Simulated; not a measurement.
# TaRu: bands on a dense mesh

Is TaRu a metal, and what do its states look like over the zone? Levels and slopes are computed on a dense mesh; the geometry is as given.

Computed with an electronic-structure code (DFT PBE, scalar-relativistic, plane waves, PAW; levels and slopes on a dense k mesh at the converged density, unless a step's input says otherwise).

### 1 The system as given

Symmetry: Pm-3m, No. 221, cubic system. Conventional cell: a = 3.187 Å, b = 3.187 Å, c = 3.187 Å, α = 90.00°, β = 90.00°, γ = 90.00°. Ta (site symmetry m-3m) has 8 Ru at 2.76 Å as nearest neighbours. Ru (site symmetry m-3m) has 8 Ta at 2.76 Å as nearest neighbours.

Structure file:

```
CELL_PARAMETERS angstrom
3.18700 0.00000 0.00000
0.00000 3.18700 0.00000
0.00000 0.00000 3.18700
ATOMIC_POSITIONS crystal
Ta 0.50000 0.50000 0.50000
Ru 0.00000 0.00000 0.00000
```

The structure comes from the Crystallography Open Database and is not relaxed.

### 2 The run

Contents of input.yaml:

```yaml
crystal:
  lattice:
    - [3.187, 0.0, 0.0]
    - [0.0, 3.187, 0.0]
    - [0.0, 0.0, 3.187]
  atoms:
    - { symbol: Ta, position: [0.5, 0.5, 0.5] }
    - { symbol: Ru, position: [0.0, 0.0, 0.0] }
basis:
  ecutwfc: 420
kpoints:
  mp_grid: { grid: [12, 12, 12] }
hamiltonian:
  xc: pbe
scf:
  occupations: { method: gaussian, width: 0.05 }
output:
  forces: true
  eigenvalues: true
  eigenstates:
    nscf_kmesh: { grid: [34, 34, 34] }
    top_band: c6
    de_dk: true
    localisation: true
  stress: true
checkpoint:
  write: ck
  compress: false
  write_wavefunctions: false
  write_every: 100000
```

Launch:

```bash
$ dft run input.yaml --threads 1 --pin off --max-ram 3072MiB --backend cpu --events-out ev --progress --plain --runs-dir out
```

Before running it: what results should come out? Wanted: bands with resolved sheets at the Fermi level; density of states at the Fermi level; intraband plasma frequencies, principal values in rising order.

The runs gave:

```
                                                      quantity                   value
                 bands with resolved sheets at the Fermi level                       3
                          density of states at the Fermi level  3.8 states/eV per cell
intraband plasma frequencies, principal values in rising order     6.0, 6.0 and 6.0 eV
```

What this shows: Three bands cross the Fermi level with sheets large enough to resolve; this is a three-dimensional metal. Band 15 adds most to the density of states (2.6 states/eV), with a mean Fermi speed of 3.2 × 10⁵ m/s. Spin-orbit coupling is left out; with Ta it can split, shift or remove sheets. Necks and pockets thinner than about two mesh steps aren't resolved. Spin-orbit coupling is left out for Ta.

Timing: the run behind this (2 atoms in its input) took 35 s of wall time on one thread of Arm Neoverse V1, with a peak memory of 0.6 GiB. The host was shared, and the program was a development build.
